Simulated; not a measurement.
Te2Mo: the effect of functional

The system is Te2Mo, a slab with vacuum.

```xyz
3
Lattice="3.6071 0.0000 0.0000 -1.8035 3.1238 0.0000 0.0000 0.0000 17.7547" Properties=species:S:1:pos:R:3 pbc="T T T"
Te    0.0000    2.0826    1.8135
Te    0.0000    2.0826   15.9411
Mo    0.0000    0.0000    0.0000
```

The cell isn't the ideal one: volume scaled by 1.04.

Alike in all runs:

```yaml
Program: an electronic-structure code
Task: single point
Potentials_or_basis: all-electron LAPW, scalar-relativistic
Cutoff: 232 eV (chosen from the basis error)
Basis_error_allowed: 0.002 eV/atom
k_mesh: 9 × 9 × 2
Occupations: fermi-dirac, width 0.05 eV
Spin: no spin polarisation
```

```csv
functional,gap on the mesh (eV),largest force (eV/Å)
LDA,0.98,0.92
PBEsol,?,?
r2SCAN,1.06,0.54
```

Question: What does the run with functional PBEsol give?

Answer: gap on the mesh 0.99 eV; largest force 0.69 eV/Å.

Caveats: spin-orbit coupling is left out, which moves the levels of the heavy elements.

A k mesh can miss the band edges.

Run times: 3 timed runs behind this (inputs of 3 atoms) needed 31 to 51 s of wall time each, on 2 threads of Arm Neoverse V1 or Arm Neoverse V2. The hosts were shared with other jobs. The program was a development build.
